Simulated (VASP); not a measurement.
Here is a VASP 6.6.1 calculation.

Contents of INCAR:

```
PREC = Accurate ; ENCUT = 520
EDIFF = 1E-7 ; ISMEAR = 0
SIGMA = 0.1 ; LREAL = False
LASPH = True ; NELM = 100
ALGO = Fast ; ISIF = 2
LWAVE = False ; LCHARG = False
GGA = PE ; NBANDS = 44
```

File KPOINTS:

```
Automatic mesh
0
Gamma
  12 12 4
```

Contents of POSCAR:

```
ZrAs
1.0
    3.8311807041      0.0000000000      0.0000000000
   -1.9155903520      3.3178998162      0.0000000000
    0.0000000000      0.0000000000     12.9456488186
Zr As
4 4
Direct
    0.3333333333      0.6666666667      0.1163498390
    0.6666666667      0.3333333333      0.6163498390
    0.6666666667      0.3333333333      0.8836501610
    0.3333333333      0.6666666667      0.3836501610
    0.0000000000      0.0000000000      0.0000000000
    0.0000000000      0.0000000000      0.5000000000
    0.3333333333      0.6666666667      0.7500000000
    0.6666666667      0.3333333333      0.2500000000
```

Potentials or basis: VASP PAW PBE potentials, release 64 (Zr_sv, As).

Command:

```bash
$ cat potpaw_PBE.64/Zr_sv/POTCAR potpaw_PBE.64/As/POTCAR > POTCAR
$ mpirun -np 1 vasp_std > vasp.out
```

Q: What does it give for the largest force?

A: 0.015 eV/Å.

Q: What does it give for the band gap on the k mesh?

A: None (metal or under the smearing width).

Q: Estimate the pressure.

A: 0.2 GPa.

Forces in eV/Å, atoms in the order of the input:
```
Zr   0.000  0.000  0.015
Zr   0.000  0.000  0.015
Zr   0.000  0.000 -0.015
Zr   0.000  0.000 -0.015
As   0.000  0.000  0.000
As   0.000  0.000  0.000
As   0.000  0.000  0.000
As   0.000  0.000  0.000
```

The PBE single point behind this (8 atoms in its input) took 33 min on one MPI rank of Intel Xeon Platinum 8488C (Sapphire Rapids). The host was shared with other jobs, which can slow a run.
